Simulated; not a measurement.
## E(M) for PdAu (R-3m)

```
CELL_PARAMETERS angstrom
1.42623 0.82343 4.61186
-1.42623 0.82343 4.61186
0.00000 -1.64686 4.61186
ATOMIC_POSITIONS crystal
Pd 0.50000 0.50000 0.50000
Au 0.00000 0.00000 0.00000
```

The source of the geometry is a structure from the Materials Project; atoms and cell stay fixed.

Settings: PBEsol, 13×13×13 k mesh, Fermi–Dirac smearing of 0.05 eV. PAW means the program on its default frozen-core files; LAPW is all-electron LAPW. Site moments are integrated in spheres about the atoms, whose radii differ between the methods. Start moments of the first PAW run (μB): Pd1 0.6.

The total moment M of the cell is held by giving each spin its own Fermi level. Half their difference over μB is the field that would hold M, so μB·B = dF/dM. Energies count from each method's free run. The held moment starts spread evenly over Pd1.

Q: Does the cell keep a net moment when the moments are free, and how does its energy change with a held moment?

A: The free run has no net moment (M = 0.00 μB). 
```
M (μB/cell)  ΔF PAW (meV/cell)  ΔF LAPW (meV/cell)  B, PAW (T)  largest site moment, PAW (μB)  pressure, PAW (GPa)
       0.00                0.0                   –           –                           0.00                 -5.5
       0.10               +1.4                +1.4        +526                           0.09                 -5.4
       0.20               +7.5                +7.5       +1885                           0.18                 -5.4
       0.35              +34.9                   –       +4558                           0.29                 -5.3
       0.50              +84.1               +83.8       +6486                           0.40                 -5.0
       0.75             +198.9              +198.5       +9663                           0.55                 -4.4
       1.00             +374.8                   –      +14941                           0.68                 -3.8
       1.40             +794.4              +793.2      +21103                           0.88                 -2.3
```

Q: Check μB·B = dF/dM between M = 0.20 and 0.35 μB with the PAW numbers.

A: ΔF/ΔM = +27.4 meV / 0.15 = +182.6 meV per μB, which is +3154 T with μB = 0.05788 meV/T. The mean of the two holding fields is +3221 T. The slope equals the mean of B over the step, so the two agree where B(M) is nearly straight between its ends, and here they lie within a tenth of each other.

Separate runs put a uniform field on the spins (g = 2):

| field (T) | M PAW (μB/cell) | M LAPW (μB/cell) |
| --- | --- | --- |
| 500 | 0.096 | 0.097 |
| 1000 | 0.153 | 0.153 |

The PAW files were made with PBE; the program remakes their cores once for the run's functional and then keeps them frozen. The runs typed with the search for lower states off end where their start leads. Spin–orbit coupling is left out although heavy atoms are present. These are results for the start and cell typed. The real compound can order otherwise, in a larger cell, or not at all, since semilocal functionals at zero temperature often overstate magnetism.

Time and hardware: 20 timed runs behind this (inputs of 2 atoms) took 10 s to 5 min of wall time each (median 29 s), on one thread of Arm Neoverse V1. Launch command: `dft run input.yaml --threads 1 --pin off --max-ram 3072MiB --backend cpu --events-out ev --progress --plain --runs-dir out`. The hosts were shared with other jobs. The program was a development build.
